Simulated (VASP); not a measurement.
A run of VASP 6.6.1 is set up as follows.

File INCAR:

```
SYSTEM = GaAs
ALGO = Normal
EDIFF = 1E-7
EDIFFG = -0.005
ENCUT = 600
GGA = PS
IBRION = 2
ISIF = 3
ISMEAR = 0
LASPH = .True.
LCHARG = .False.
LREAL = .False.
LWAVE = .False.
NELM = 80
NSW = 90
PREC = Accurate
SIGMA = 0.03
```

Contents of KPOINTS:

```
k-points
0
Gamma
  12 12 5
  0 0 0
```

File POSCAR:

```
GaAs                                    
1.0
    3.9903178738      0.0000000000     -0.0000000000
   -1.9951589369      3.4557166545      0.0000000000
   -0.0000000000      0.0000000000      6.5784331277
  Ga              As            
     2     2
Direct
     0.3333333300000021    0.6666666699999979    0.0000184697503053
     0.6666666699999979    0.3333333300000021    0.5000184697503052
     0.3333333300000021    0.6666666699999979    0.3739815302496972
     0.6666666699999979    0.3333333300000021    0.8739815302496972
```

Potentials or basis: VASP PAW PBE potentials, release 64 (Ga_d, As).

The run is started by

```bash
$ cat potpaw_PBE.64/Ga_d/POTCAR potpaw_PBE.64/As/POTCAR > POTCAR
$ mpirun -np 1 vasp_std > vasp.out
```

(1) Estimate the band gap on the k mesh.

## Answers

(1) 0.43 eV, direct.

Caveat: the relaxation stopped at its first step, so nothing moved; an odd mesh through Γ misses points on the zone boundary, where band edges often lie.

The PBEsol cell relaxation behind this (4 atoms in its input) took 2 min of wall time on one MPI rank of Intel Xeon Platinum 8259CL (Skylake/Cascade Lake). The host was shared, so the time is rough.
